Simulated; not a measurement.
# BaCO3: a sublattice displacement scan

The task, for BaCO3: measure how stiffly every Ba atom is held.

Program: an electronic-structure code. Level of theory: DFT PBE, scalar-relativistic, plane waves, PAW. These are calculated values, not measurements.

## (1) The starting structure

It takes space group R3m (No. 160, trigonal). Conventional cell: a = 5.376 Å, b = 5.376 Å, c = 9.000 Å, α = 90.00°, β = 90.00°, γ = 120.00°. Ba (site symmetry 3m) has 9 O at 2.75 to 2.86 Å as nearest neighbours. C (site symmetry 3m) is surrounded by 3 O at 1.29 Å. Around O (site symmetry m) lie 1 C at 1.29 Å.

As a file:

```
CELL_PARAMETERS angstrom
2.68794 1.55188 2.99993
-2.68794 1.55188 2.99993
0.00000 -3.10377 2.99993
ATOMIC_POSITIONS crystal
Ba 0.02738 0.02738 0.02738
C 0.46735 0.46735 0.46735
O 0.18722 0.60302 0.60302
O 0.60302 0.18722 0.60302
O 0.60302 0.60302 0.18722
```

It goes back to an entry of the Materials Project, which need not be the stable form.

The cell is taken as given, not relaxed at this level.

## (2) The reference cell

The reference gives a free energy of -7906.6996 eV, pressure 2.23 GPa, largest force 0.392 eV/Å and gap on the mesh 4.70 eV. It was computed beforehand with the settings of the runs below.

## (3) Setting up a sublattice displacement scan

Every Ba atom is moved by x along the Cartesian unit vector (0.000, 0.000, 1.000); the cell and all other atoms stay fixed. Forces below are components along that vector, summed over the moved atoms.

## (4) At x = -0.500 Å

input.yaml reads:

```yaml
crystal:
  lattice:
    - [2.6879433239, 1.5518848016, 2.9999319517]
    - [-2.6879433239, 1.5518848016, 2.9999319517]
    - [0.0, -3.1037696032, 2.9999319517]
  atoms:
    - { symbol: Ba, position: [-0.0281788557, -0.0281788557, -0.0281788557] }
    - { symbol: C, position: [0.46735411, 0.46735411, 0.46735411] }
    - { symbol: O, position: [0.18721907, 0.60302492, 0.60302492] }
    - { symbol: O, position: [0.60302492, 0.18721907, 0.60302492] }
    - { symbol: O, position: [0.60302492, 0.60302492, 0.18721907] }
basis:
  ecutwfc: 420
kpoints:
  mp_grid: { grid: [6, 6, 6] }
hamiltonian:
  xc: pbe
scf:
  occupations: { method: gaussian, width: 0.05 }
output:
  forces: true
  stress: true
  eigenvalues: true
```

The log of the run:

```text
Warning: RAYON_NUM_THREADS=1 ignored (pool sized by the plan → 1); use --threads N
Engine: dft, aarch64-unknown-linux-gnu
Pseudopotentials: kind: paw
Pseudopotential: Ba, paw, valence charge 10, recommended cutoff 420 eV (normal), Ba.paw
Pseudopotential: C, paw, valence charge 4, recommended cutoff 420 eV (normal), C.paw
Pseudopotential: O, paw, valence charge 6, recommended cutoff 420 eV (normal), O.paw
Functional definition: PBE
  parameter kappa = 0.804
  parameter beta = 0.06672455060314922
  exchange = pbe_x(kappa = kappa, mu = beta*pi^2/3)
  correlation = pbe_c(beta = beta)
Crystal: 5 atoms, lattice volume = 75.083 Å³
Basis set: ecut = 420 eV, 1475 PW (Γ), exchange–correlation on 60×60×60 points (8 copies of the dense FFT grid, shifted against one another)
Bands: 21, of which v1, the nominal top of the filled ones, is band 16 counted from 1 (15 counted from 0)
Symmetry: 6 space group operations
Space group: R3m (ITA 160), of the structure as read, at distance tolerance 4.2e-5 Å
k-points: 32 of 216 (time reversal used)
Non-local potential: Ba, projectors of the file, l = 0: 3, l = 1: 2, l = 2: 2, l = 3: 2
Non-local potential: C, projectors of the file, l = 0: 2, l = 1: 2, l = 2: 1
Non-local potential: O, projectors of the file, l = 0: 2, l = 1: 2, l = 2: 1
PAW form: soft (Blöchl's): semilocal exchange-correlation on the pseudo side does not see the compensation charge
PAW one-centre angular grid: Ba, 194 points (default); XC on 64 Gauss nodes
PAW one-centre angular grid: C, 110 points (default); XC on 64 Gauss nodes
PAW one-centre angular grid: O, 110 points (default); XC on 64 Gauss nodes
Initial density: superposition of atomic densities (neutral atoms: chi_scale 0, normalization atom), corrected by the library's trained network
Initial wavefunctions: pseudopotential atomic-orbital guess
Functional: x = pbe(κ = 0.804, μ = 0.2195149727645171), c = pbe(β = 0.06672455060314922)
SCF iter   1: F=—  HF=-7906.157598 eV  |F-HF|=—  |Δ(HF+E_count)|=         —  Δρ=1.92e-3  dr2=1.69e-3  ethr=1.77e-3  ⟨swp⟩=9.2  Hψ=4458  notcnv=0
preconditioner: auto → Resta (q_TF=auto, 2.367 Å⁻¹)  ε∞=3.3  [insulator: Δε(μ)=4.722 eV  Ē_g=15.997 eV  σ=0.050 eV  W_gap=1.00  n_scr=20 (ndim 8)  ℏωp=24.2 eV  f_vac=0.087  D(μ)=0.00/eV (n_scr^D=0)  ε∞_Penn≈3.3]
SCF iter   2: F=—  HF=-7906.158412 eV  |F-HF|=—  |Δ(HF+E_count)|=   8.14e-4  Δρ=1.13e-3  dr2=6.80e-4  ethr=5.28e-6  ⟨swp⟩=2.1  Hψ=1471  notcnv=0
SCF iter   3: F=—  HF=-7906.158745 eV  |F-HF|=—  |Δ(HF+E_count)|=   3.33e-4  Δρ=4.94e-4  dr2=1.27e-4  ethr=2.12e-6  ⟨swp⟩=3.0  Hψ=1127  notcnv=0
automatic band count: iteration 3 solves 20 bands in place of 21: the levels show a gap, and the empty bands left out lie too high to hold charge; the band table lists the bands solved (type scf.n_extra_bands for more)
SCF iter   4: F=—  HF=-7906.158900 eV  |F-HF|=—  |Δ(HF+E_count)|=   1.55e-4  Δρ=2.13e-4  dr2=2.47e-5  ethr=3.98e-7  ⟨swp⟩=2.8  Hψ=1078  notcnv=0
SCF iter   5: F=—  HF=-7906.158878 eV  |F-HF|=—  |Δ(HF+E_count)|=   2.22e-5  Δρ=7.23e-5  dr2=3.77e-6  ethr=7.71e-8  ⟨swp⟩=2.2  Hψ=972  notcnv=0
SCF iter   6: F=—  HF=-7906.158880 eV  |F-HF|=—  |Δ(HF+E_count)|=   2.24e-6  Δρ=2.33e-5  dr2=5.24e-7  ethr=1.18e-8  ⟨swp⟩=2.2  Hψ=1051  notcnv=0
SCF iter   7: F=-7906.158880 eV  HF=-7906.158880 eV  |F-HF|=1.46e-9  |Δ(HF+E_count)|=   5.13e-8  Δρ=3.43e-6  dr2=9.58e-9  ethr=3.13e-10  ⟨swp⟩=4.7  Hψ=3220  notcnv=0
SCF 1 converged in 7 iterations: F = -7906.158880 eV  dr2 = 9.58e-9
SCF converged after 7 iterations
Free energy (F): -7906.158880 eV
Harris-Foulkes:  -7906.158880 eV  (|F-HF|=1.46e-9)
Internal energy: -7906.158880 eV  (E = F + TS)
E sigma→0 (E₀):  -7906.158880 eV
Fermi energy:    8.038802 eV
--- Per-component energies (eV) ---
  E_band       = -111.883760
  E_kinetic    = 792.486761
  E_local      = -1795.380515  (includes V_loc(G=0)·N_el)
  E_nonlocal   = 229.145881
  E_hartree    = 646.409504
  E_xc         = -439.148824
  E_vxc        = -479.653681  (∫ρ·V_xc dr)
  E_paw        = -5800.738402  (= ΣΔE_a)
  E_vpaw       = -151.308519  (= ΣTr[D̂ρ^β])
  E_aug_tail   = 0.007420  (compensation charges beyond the density's cutoff)
  E_ewald      = -1538.940705
  E_smearing   = -0.000000  (= −TS)
  E_closure    = 0.000000  (closes the sum)
  Σ components = -7906.158880   (vs F -7906.158880, Δ=0.00e0)
--- Forces (eV/Å), atoms counted from 1 ---
  atom   1  Ba    -0.00000000     0.00000000     2.67340750
  atom   2  C      0.00000000    -0.00000000    -0.44757783
  atom   3  O      0.55665857     0.32138698    -0.74197318
  atom   4  O     -0.55665857     0.32138698    -0.74197318
  atom   5  O      0.00000000    -0.64277395    -0.74197318
  max |Σ_I F_I| component: 8.99e-5 eV/Å
--- Stress (GPa, compression-positive) ---
        7.954942      -0.000000      -0.000000
       -0.000000       7.954942       0.000000
       -0.000000       0.000000       9.570565
  P = ⅓ Tr σ = 8.4935 GPa (84.935 kbar)
--- Band table (eV; the first three rows and the last of 32) ---
  k-point 0: bands = ["-19.2713", "-15.9702", "-12.9808", "-12.9808", "-4.9936", "-4.3546", "-4.3546", "-1.2891", "-0.4230", "-0.4230", "0.4916", "3.5880", "3.5880", "3.9477", "3.9477", "5.4689", "10.4905", "10.9955", "12.2233", "12.2233"]
  k-point 1: bands = ["-19.2466", "-16.0133", "-12.9743", "-12.9654", "-5.0407", "-4.4334", "-4.4120", "-1.2516", "-0.3214", "-0.2252", "0.3837", "3.5543", "3.6674", "3.8599", "3.9904", "5.3363", "10.6766", "11.2074", "12.3447", "12.3903"]
  k-point 2: bands = ["-19.1953", "-16.1008", "-12.9612", "-12.9349", "-5.1500", "-4.5556", "-4.5223", "-1.1257", "-0.1097", "0.0322", "0.2553", "3.4445", "3.4683", "4.0746", "4.0761", "5.0822", "10.8433", "11.7346", "12.6332", "12.7572"]
  k-point 31: bands = ["-19.0856", "-16.0777", "-13.0263", "-13.0263", "-5.5440", "-4.9085", "-4.9085", "-0.9606", "-0.0844", "0.3721", "0.3721", "3.5410", "3.5410", "4.4621", "4.4621", "5.6826", "10.8200", "11.7281", "13.3379", "13.3379"]
```

Run time: 4.6 s. Hardware: 1 thread of an Arm CPU, shared host; peak memory 0.35 GiB.

## (5) x = 0.375 Å

Changes to input.yaml since step 4:

```diff
@@ -6,3 +6,3 @@
   atoms:
-    - { symbol: Ba, position: [-0.0281788557, -0.0281788557, -0.0281788557] }
+    - { symbol: Ba, position: [0.0690455718, 0.0690455718, 0.0690455718] }
     - { symbol: C, position: [0.46735411, 0.46735411, 0.46735411] }
```

The log of the run:

```text
[... 36 lines left out ...]
SCF 1 converged in 7 iterations: F = -7906.521058 eV  dr2 = 4.09e-9
SCF converged after 7 iterations
Free energy (F): -7906.521058 eV
Harris-Foulkes:  -7906.521058 eV  (|F-HF|=3.98e-9)
Internal energy: -7906.521058 eV  (E = F + TS)
E sigma→0 (E₀):  -7906.521058 eV
Fermi energy:    7.845290 eV
--- Per-component energies (eV) ---
  E_band       = -110.074527
  E_kinetic    = 788.584635
  E_local      = -1745.854462  (includes V_loc(G=0)·N_el)
  E_nonlocal   = 228.388103
  E_hartree    = 623.921214
  E_xc         = -438.275813
  E_vxc        = -478.458556  (∫ρ·V_xc dr)
  E_paw        = -5800.063641  (= ΣΔE_a)
  E_vpaw       = -150.585583  (= ΣTr[D̂ρ^β])
  E_aug_tail   = 0.007383  (compensation charges beyond the density's cutoff)
  E_ewald      = -1563.228477
  E_smearing   = -0.000000  (= −TS)
  E_closure    = 0.000000  (closes the sum)
  Σ components = -7906.521058   (vs F -7906.521058, Δ=0.00e0)
--- Forces (eV/Å), atoms counted from 1 ---
  atom   1  Ba     0.00000000    -0.00000000    -0.72722930
  atom   2  C      0.00000000     0.00000000     0.16632841
  atom   3  O     -0.43086676    -0.24876104     0.18696726
  atom   4  O      0.43086676    -0.24876104     0.18696726
  atom   5  O      0.00000000     0.49752208     0.18696726
  max |Σ_I F_I| component: 8.89e-7 eV/Å
--- Stress (GPa, compression-positive) ---
        4.178796      -0.000000      -0.000000
       -0.000000       4.178796       0.000000
        0.000000      -0.000000      -0.885263
  P = ⅓ Tr σ = 2.4908 GPa (24.908 kbar)
--- Band table (eV; the first three rows and the last of 32) ---
  k-point 0: bands = ["-19.6550", "-15.9053", "-12.7321", "-12.7321", "-4.8247", "-4.8247", "-4.7173", "-1.8375", "0.1968", "0.1968", "0.5298", "3.9386", "3.9386", "4.4970", "4.4970", "5.4409", "10.0697", "10.9785", "10.9785", "11.0375"]
  k-point 1: bands = ["-19.6358", "-15.9309", "-12.7470", "-12.7330", "-4.8787", "-4.7926", "-4.6910", "-1.6761", "0.1036", "0.1962", "0.4774", "3.8518", "4.0155", "4.2495", "4.4669", "5.3344", "10.2848", "11.1892", "11.2205", "11.4403"]
  k-point 2: bands = ["-19.5966", "-15.9833", "-12.7759", "-12.7348", "-4.9664", "-4.7271", "-4.6518", "-1.3191", "-0.0797", "0.1947", "0.3657", "3.6940", "3.7193", "4.1897", "4.3821", "5.1449", "10.7773", "11.6018", "11.6358", "12.6681"]
  k-point 31: bands = ["-19.5425", "-15.8959", "-12.7842", "-12.7842", "-5.3112", "-5.1323", "-5.1323", "-1.7157", "-0.0253", "0.4819", "0.4819", "4.2706", "4.2706", "4.5459", "4.5459", "5.6209", "11.4439", "12.2217", "12.9321", "12.9321"]
```

Wall time 4.6 s (1 thread of an Arm CPU, shared host); peak memory 0.35 GiB.

## (6) x = -0.250 Å

Changes to input.yaml since step 5:

```diff
@@ -6,3 +6,3 @@
   atoms:
-    - { symbol: Ba, position: [0.0690455718, 0.0690455718, 0.0690455718] }
+    - { symbol: Ba, position: [-0.0004004479, -0.0004004479, -0.0004004479] }
     - { symbol: C, position: [0.46735411, 0.46735411, 0.46735411] }
```

The log of the run:

```text
Warning: RAYON_NUM_THREADS=1 ignored (pool sized by the plan → 1); use --threads N
[... 10 set-up lines as earlier in the session ...]
Crystal: 5 atoms, lattice volume = 75.083 Å³
Basis set: ecut = 420 eV, 1475 PW (Γ), exchange–correlation on 60×60×60 points (8 copies of the dense FFT grid, shifted against one another)
Bands: 21, of which v1, the nominal top of the filled ones, is band 16 counted from 1 (15 counted from 0)
[... 2 set-up lines as earlier in the session ...]
k-points: 32 of 216 (time reversal used)
[... 10 set-up lines as earlier in the session ...]
SCF iter   1: F=—  HF=-7906.597041 eV  |F-HF|=—  |Δ(HF+E_count)|=         —  Δρ=1.73e-3  dr2=1.67e-3  ethr=1.77e-3  ⟨swp⟩=9.7  Hψ=4519  notcnv=0
preconditioner: auto → Resta (q_TF=auto, 2.367 Å⁻¹)  ε∞=3.3  [insulator: Δε(μ)=4.676 eV  Ē_g=15.905 eV  σ=0.050 eV  W_gap=1.00  n_scr=20 (ndim 8)  ℏωp=24.2 eV  f_vac=0.076  D(μ)=0.00/eV (n_scr^D=0)  ε∞_Penn≈3.3]
SCF iter   2: F=—  HF=-7906.597856 eV  |F-HF|=—  |Δ(HF+E_count)|=   8.15e-4  Δρ=1.09e-3  dr2=5.21e-4  ethr=5.21e-6  ⟨swp⟩=2.8  Hψ=1613  notcnv=0
SCF iter   3: F=—  HF=-7906.598151 eV  |F-HF|=—  |Δ(HF+E_count)|=   2.95e-4  Δρ=5.11e-4  dr2=1.34e-4  ethr=1.63e-6  ⟨swp⟩=2.6  Hψ=1042  notcnv=0
automatic band count: iteration 3 solves 20 bands in place of 21: the levels show a gap, and the empty bands left out lie too high to hold charge; the band table lists the bands solved (type scf.n_extra_bands for more)
SCF iter   4: F=—  HF=-7906.598360 eV  |F-HF|=—  |Δ(HF+E_count)|=   2.09e-4  Δρ=1.47e-4  dr2=1.76e-5  ethr=4.19e-7  ⟨swp⟩=2.0  Hψ=1022  notcnv=0
SCF iter   5: F=—  HF=-7906.598298 eV  |F-HF|=—  |Δ(HF+E_count)|=   6.20e-5  Δρ=7.46e-5  dr2=4.32e-6  ethr=5.50e-8  ⟨swp⟩=2.2  Hψ=1014  notcnv=0
SCF iter   6: F=—  HF=-7906.598299 eV  |F-HF|=—  |Δ(HF+E_count)|=   7.59e-7  Δρ=1.25e-5  dr2=1.85e-7  ethr=1.35e-8  ⟨swp⟩=2.0  Hψ=906  notcnv=0
SCF iter   7: F=-7906.598299 eV  HF=-7906.598299 eV  |F-HF|=3.27e-9  |Δ(HF+E_count)|=   1.31e-7  Δρ=1.94e-6  dr2=4.85e-9  ethr=3.13e-10  ⟨swp⟩=7.1  Hψ=3295  notcnv=0
SCF 1 converged in 7 iterations: F = -7906.598299 eV  dr2 = 4.85e-9
SCF converged after 7 iterations
Free energy (F): -7906.598299 eV
Harris-Foulkes:  -7906.598299 eV  (|F-HF|=3.27e-9)
Internal energy: -7906.598299 eV  (E = F + TS)
E sigma→0 (E₀):  -7906.598299 eV
Fermi energy:    8.106279 eV
--- Per-component energies (eV) ---
  E_band       = -110.439537
  E_kinetic    = 789.633097
  E_local      = -1760.570979  (includes V_loc(G=0)·N_el)
  E_nonlocal   = 228.587025
  E_hartree    = 630.762507
  E_xc         = -438.485231
  E_vxc        = -478.750232  (∫ρ·V_xc dr)
  E_paw        = -5800.321831  (= ΣΔE_a)
  E_vpaw       = -150.869391  (= ΣTr[D̂ρ^β])
  E_aug_tail   = 0.007403  (compensation charges beyond the density's cutoff)
  E_ewald      = -1556.210290
  E_smearing   = -0.000000  (= −TS)
  E_closure    = -0.000000  (closes the sum)
  Σ components = -7906.598299   (vs F -7906.598299, Δ=0.00e0)
--- Forces (eV/Å), atoms counted from 1 ---
  atom   1  Ba     0.00000000     0.00000000     0.97063145
  atom   2  C      0.00000000     0.00000000    -0.16147219
  atom   3  O     -0.06312252    -0.03644380    -0.26972074
  atom   4  O      0.06312252    -0.03644380    -0.26972074
  atom   5  O     -0.00000000     0.07288761    -0.26972074
  max |Σ_I F_I| component: 2.97e-6 eV/Å
--- Stress (GPa, compression-positive) ---
        3.836521      -0.000000      -0.000000
       -0.000000       3.836521       0.000000
       -0.000000       0.000000       4.624382
  P = ⅓ Tr σ = 4.0991 GPa (40.991 kbar)
--- Band table (eV; the first three rows and the last of 32) ---
  k-point 0: bands = ["-19.4414", "-15.9134", "-12.8077", "-12.8077", "-4.8049", "-4.4573", "-4.4573", "-1.6244", "-0.2980", "-0.2980", "0.5552", "3.7073", "3.7073", "4.1472", "4.1472", "5.5629", "10.6396", "10.9096", "11.9044", "11.9044"]
  k-point 1: bands = ["-19.4212", "-15.9416", "-12.8099", "-12.8021", "-4.8823", "-4.4999", "-4.4908", "-1.5137", "-0.2037", "-0.1812", "0.4424", "3.6465", "3.8490", "3.9724", "4.1937", "5.4205", "10.7636", "11.2049", "12.0816", "12.1138"]
  k-point 2: bands = ["-19.3796", "-15.9995", "-12.8137", "-12.7910", "-5.0224", "-4.5828", "-4.5598", "-1.2585", "-0.0032", "0.0021", "0.2464", "3.5254", "3.5895", "4.1694", "4.2658", "5.1479", "10.9545", "11.6479", "12.4796", "12.7130"]
  k-point 31: bands = ["-19.2829", "-15.9838", "-12.8537", "-12.8537", "-5.3915", "-4.9619", "-4.9619", "-1.2536", "-0.0957", "0.3929", "0.3929", "3.7984", "3.7984", "4.4988", "4.4988", "5.7735", "11.1458", "11.7839", "13.2135", "13.2135"]
```

Run time: 4.6 s. Hardware: 1 thread of an Arm CPU, shared host; peak memory 0.35 GiB.

## (7) At x = 0.125 Å

Changes to input.yaml since step 6:

```diff
@@ -6,3 +6,3 @@
   atoms:
-    - { symbol: Ba, position: [-0.0004004479, -0.0004004479, -0.0004004479] }
+    - { symbol: Ba, position: [0.0412671639, 0.0412671639, 0.0412671639] }
     - { symbol: C, position: [0.46735411, 0.46735411, 0.46735411] }
```

The log of the run:

```text
Warning: RAYON_NUM_THREADS=1 ignored (pool sized by the plan → 1); use --threads N
[... 10 set-up lines as earlier in the session ...]
Crystal: 5 atoms, lattice volume = 75.083 Å³
Basis set: ecut = 420 eV, 1475 PW (Γ), exchange–correlation on 60×60×60 points (8 copies of the dense FFT grid, shifted against one another)
Bands: 21, of which v1, the nominal top of the filled ones, is band 16 counted from 1 (15 counted from 0)
[... 2 set-up lines as earlier in the session ...]
k-points: 32 of 216 (time reversal used)
[... 10 set-up lines as earlier in the session ...]
SCF iter   1: F=—  HF=-7906.668342 eV  |F-HF|=—  |Δ(HF+E_count)|=         —  Δρ=1.98e-3  dr2=2.87e-3  ethr=1.77e-3  ⟨swp⟩=10.1  Hψ=4600  notcnv=0
preconditioner: auto → Resta (q_TF=auto, 2.367 Å⁻¹)  ε∞=3.5  [insulator: Δε(μ)=4.643 eV  Ē_g=14.771 eV  σ=0.050 eV  W_gap=1.00  n_scr=20 (ndim 8)  ℏωp=23.5 eV  f_vac=0.053  D(μ)=0.00/eV (n_scr^D=0)  ε∞_Penn≈3.5]
SCF iter   2: F=—  HF=-7906.669119 eV  |F-HF|=—  |Δ(HF+E_count)|=   7.78e-4  Δρ=1.23e-3  dr2=5.18e-4  ethr=8.96e-6  ⟨swp⟩=2.9  Hψ=1631  notcnv=0  defer=6
SCF iter   3: F=—  HF=-7906.669428 eV  |F-HF|=—  |Δ(HF+E_count)|=   3.09e-4  Δρ=5.92e-4  dr2=1.44e-4  ethr=1.62e-6  ⟨swp⟩=2.2  Hψ=996  notcnv=0
automatic band count: iteration 3 solves 20 bands in place of 21: the levels show a gap, and the empty bands left out lie too high to hold charge; the band table lists the bands solved (type scf.n_extra_bands for more)
SCF iter   4: F=—  HF=-7906.669683 eV  |F-HF|=—  |Δ(HF+E_count)|=   2.55e-4  Δρ=1.39e-4  dr2=2.10e-5  ethr=4.51e-7  ⟨swp⟩=2.1  Hψ=1048  notcnv=0
SCF iter   5: F=—  HF=-7906.669625 eV  |F-HF|=—  |Δ(HF+E_count)|=   5.79e-5  Δρ=9.12e-5  dr2=5.41e-6  ethr=6.57e-8  ⟨swp⟩=2.6  Hψ=1063  notcnv=0
SCF iter   6: F=-7906.669627 eV  HF=-7906.669627 eV  |F-HF|=9.57e-8  |Δ(HF+E_count)|=   1.43e-6  Δρ=9.55e-6  dr2=7.07e-8  ethr=3.13e-10  ⟨swp⟩=5.9  Hψ=3755  notcnv=0
SCF 1 converged in 6 iterations: F = -7906.669627 eV  dr2 = 7.07e-8
SCF converged after 6 iterations
Free energy (F): -7906.669627 eV
Harris-Foulkes:  -7906.669627 eV  (|F-HF|=9.57e-8)
Internal energy: -7906.669627 eV  (E = F + TS)
E sigma→0 (E₀):  -7906.669627 eV
Fermi energy:    8.029839 eV
--- Per-component energies (eV) ---
  E_band       = -109.864134
  E_kinetic    = 788.243683
  E_local      = -1741.548558  (includes V_loc(G=0)·N_el)
  E_nonlocal   = 228.339049
  E_hartree    = 622.005388
  E_xc         = -438.170212
  E_vxc        = -478.319664  (∫ρ·V_xc dr)
  E_paw        = -5800.073194  (= ΣΔE_a)
  E_vpaw       = -150.599969  (= ΣTr[D̂ρ^β])
  E_aug_tail   = 0.007390  (compensation charges beyond the density's cutoff)
  E_ewald      = -1565.473173
  E_smearing   = -0.000000  (= −TS)
  E_closure    = -0.000000  (closes the sum)
  Σ components = -7906.669627   (vs F -7906.669627, Δ=0.00e0)
--- Forces (eV/Å), atoms counted from 1 ---
  atom   1  Ba     0.00000000    -0.00000000    -0.39362482
  atom   2  C      0.00000000     0.00000000     0.08588370
  atom   3  O     -0.39876028    -0.23022436     0.10254414
  atom   4  O      0.39876028    -0.23022436     0.10254414
  atom   5  O      0.00000000     0.46044871     0.10254414
  max |Σ_I F_I| component: 1.09e-4 eV/Å
--- Stress (GPa, compression-positive) ---
        2.816565      -0.000000      -0.000000
       -0.000000       2.816565      -0.000000
       -0.000000      -0.000000       0.392005
  P = ⅓ Tr σ = 2.0084 GPa (20.084 kbar)
--- Band table (eV; the first three rows and the last of 32) ---
  k-point 0: bands = ["-19.6044", "-15.8914", "-12.7236", "-12.7236", "-4.7009", "-4.6915", "-4.6915", "-1.8192", "0.0126", "0.0126", "0.5561", "3.8596", "3.8596", "4.3667", "4.3667", "5.5233", "10.3433", "10.9263", "11.3718", "11.3718"]
  k-point 1: bands = ["-19.5859", "-15.9147", "-12.7357", "-12.7217", "-4.8355", "-4.6890", "-4.6251", "-1.6620", "0.0015", "0.0532", "0.4768", "3.7737", "3.9668", "4.1507", "4.3891", "5.3888", "10.4929", "11.2402", "11.5697", "11.6912"]
  k-point 2: bands = ["-19.5480", "-15.9626", "-12.7593", "-12.7179", "-4.9717", "-4.6845", "-4.6173", "-1.3152", "-0.0558", "0.1432", "0.3431", "3.6208", "3.6905", "4.2015", "4.3938", "5.1424", "10.8452", "11.6313", "12.0073", "12.8258"]
  k-point 31: bands = ["-19.4789", "-15.9067", "-12.7727", "-12.7727", "-5.2994", "-5.0731", "-5.0731", "-1.5893", "-0.0557", "0.4563", "0.4563", "4.0993", "4.0993", "4.5288", "4.5288", "5.7164", "11.5686", "11.8596", "13.1049", "13.1049"]
```

Run time: 4.6 s. Hardware: 1 thread of an Arm CPU, shared host; peak memory 0.35 GiB.

## (8) The scan collected

The scan, with free energies counted from the undisturbed cell:

```csv
x (Å),ΔE (meV/cell),force on the moved atoms (eV/Å),pressure (GPa),gap on the mesh (eV)
-0.500,540.7,2.673,8.5,4.71
-0.250,101.3,0.971,4.1,4.67
0.000,0.0,-0.067,2.2,4.70
0.125,29.9,-0.394,2.0,4.63
0.375,178.5,-0.727,2.5,4.45
```

## (9) Summary of results

| quantity | value |
| --- | --- |
| force constant along x, from the points at -0.250, 0 and 0.125 Å | 3.13 eV/Å² |

In words: Near the site the force constant is 3.13 eV/Å²; for the mass of Ba against a rigid frame that is a vibration of about 79 cm⁻¹. The step of 0.25 Å is wide, so anharmonic terms mix in. No sampled point lies below the undisturbed cell. The gap on the mesh stays between 4.45 and 4.71 eV.
